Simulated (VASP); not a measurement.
A run of VASP 6.6.1 is set up as follows.

The input INCAR:

```
PREC = Accurate ; ENCUT = 520
EDIFF = 1E-8 ; ISMEAR = -1
SIGMA = 0.03 ; LREAL = F
LASPH = T ; NELM = 100
ALGO = Normal ; ISIF = 2
LWAVE = F ; LCHARG = F
GGA = PE ; LEFG = T
NBANDS = 15
```

The input KPOINTS:

```
Automatic mesh
0
Gamma
  7 7 7
```

File POSCAR:

```
SrTe
1.0
    4.0879160000      0.0000000000      0.0000000000
    0.0000000000      4.0879160000      0.0000000000
    0.0000000000      0.0000000000      4.0879160000
Sr Te
1 1
Direct
    0.0000000000      0.0000000000      0.0000000000
    0.5000000000      0.5000000000      0.5000000000
```

Potentials or basis: VASP PAW PBE potentials, release 64 (Sr_sv, Te).

Run with:

```bash
$ cat potpaw_PBE.64/Sr_sv/POTCAR potpaw_PBE.64/Te/POTCAR > POTCAR
$ mpirun -np 1 vasp_std > vasp.out
```

Problem. Predict the band gap on the k mesh.

Solution. 0.86 eV, direct.

Problem. Estimate the pressure.

Solution. 0.0 GPa.

Electric field gradients, principal values (V/Å²):
| atom | Vxx | Vyy | Vzz |
| --- | --- | --- | --- |
| 1 Sr | 0.000 | 0.000 | 0.000 |
| 2 Te | 0.000 | 0.000 | 0.000 |

Caveat: spin-orbit coupling is left out, which moves the levels of the heavy elements; an odd mesh through Γ misses points on the zone boundary, where band edges often lie.

Timing: the VASP run behind this (2 atoms in its input) needed 31 s (wall time) on one MPI rank of Intel Xeon Platinum 8259CL (Skylake/Cascade Lake). The host was shared, so the time is rough.
